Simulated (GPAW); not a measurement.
Runs of GPAW 26.7.0 on W. The structure is cubic, space group Fm-3m (No. 225). The conventional cell has a = 4.060 Å, b = 4.060 Å, c = 4.060 Å, α = 90.00°, β = 90.00°, γ = 90.00°. W (site symmetry m-3m) is surrounded by 12 W at 2.87 Å. This isn't the form of W at room conditions, which is bcc.

```tsv
level	potentials or basis	eigensolver	gap on the mesh (eV)	pressure (GPa)	relaxed volume (Å³/atom)
PBE	GPAW PAW data sets (gpaw-data 1.2.1), pw	-	none	0.0	16.43
BLYP	PAW data sets generated in the run's folder for this functional, pw	davidson	none	0.0	(a)
RPBE	the program's PAW data sets (release 1.2.1) made for this functional, pw	-	none	0.0	16.65
r2SCAN	GPAW PAW data sets (gpaw-data 1.2.1), pw	-	none	-0.1	16.25
LDA	the program's PAW data sets (release 1.2.1) made for this functional, pw	-	none	0.0	15.67
revPBE	the program's PAW data sets (release 1.2.1) made for this functional, pw	-	none	0.0	16.59
PBEsol	PAW data sets generated in the run's folder for this functional, pw	-	none	0.0	(b)
```

Alike in all rows: task relaxation of cell and atoms; no spin polarisation; cell relaxed; k mesh 11 × 11 × 11; cutoff (eV) 600; smearing fermi-dirac 0.05 eV.

Fill in the values left out.

(a) 16.96; (b) 15.98.

Caveats: the real-space grid changes only in steps as the cell moves; the PAW data sets were made with another functional, which shifts forces and pressure a little (some runs).

A k mesh can miss the band edges, and the runs leave out spin-orbit coupling on W.

A gap of «none» marks a metal or a gap under the smearing width.

Wall times: LDA cell relaxation, 25 s; RPBE cell relaxation, 26 s; revPBE cell relaxation, 26 s; PBE cell relaxation, 27 s; BLYP cell relaxation, 27 s; PBEsol cell relaxation, 28 s; r2SCAN cell relaxation, 2.1 min. They ran on one thread of Arm Neoverse V2. The times give a sense of scale, and aren't a controlled comparison. The hosts were shared with other jobs, which can slow a run.
